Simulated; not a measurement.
Ta2C: what symmetry allows forces and stress to be

```yaml
crystal:
  lattice:
    - [3.11997, 0.00000, 0.00000]
    - [-1.55999, 2.58260, -0.06243]
    - [0.00000, -0.11481, 5.12338]
  atoms:
    - { symbol: Ta, position: [0.32536, 0.65073, 0.27034] }
    - { symbol: Ta, position: [0.70427, 0.40854, 0.69207] }
    - { symbol: C, position: [0.97036, 0.94073, 0.03759] }
```

Theory: DFT PBEsol, scalar-relativistic, plane waves, PAW.

Settings: cutoff 420 eV, Γ-centred mesh 14×14×8 on the computed 3-atom cell, Gaussian smearing of 0.10 eV; no spin polarisation.

This distorted cell has space group Cm, with 2 operations.

Without a calculation: in which directions can each atom feel a force?

A force must be left unchanged by every operation that keeps its atom in place, so it lies in the space that those operations leave fixed. Atoms that the group maps onto each other feel forces of one size.
```
atom site symmetry operations at the site equivalent to atom allowed force (Cartesian)
 Ta1              m                       2                   1  in the plane normal to (1.00, 0.00, 0.00)
 Ta2              m                       2                   2  in the plane normal to (1.00, 0.00, 0.00)
  C3              m                       2                   3  in the plane normal to (1.00, 0.00, 0.00)
```

That leaves 6 independent force components of 9, tied by 2 conditions that the forces sum to zero, so 4 remain. A relaxation in this cell that keeps the symmetry moves the atoms in these directions alone.

And the stress tensor?

It must be invariant under the point group, which leaves 4 independent components: xz, xy vanish.

Do the computed values obey this?

Yes. Forces (eV/Å):
```
Ta1  0.000 -0.295 -2.212
Ta2  0.000 -1.278  4.887
C3   0.000  1.573 -2.675
```

Stress (GPa, compression positive, xx yy zz yz xz xy): 9.05 11.13 -5.92 5.29 0.00 0.00. The program imposes the same operations on density, forces and stress, so this confirms the analysis and is no independent test of the calculation.

Spin–orbit coupling is left out, which can shift energies with elements as heavy as these.

The PBEsol single point behind this (3 atoms in its input) took 16 s (wall time) on one thread (processor not recorded). The program was a development build.
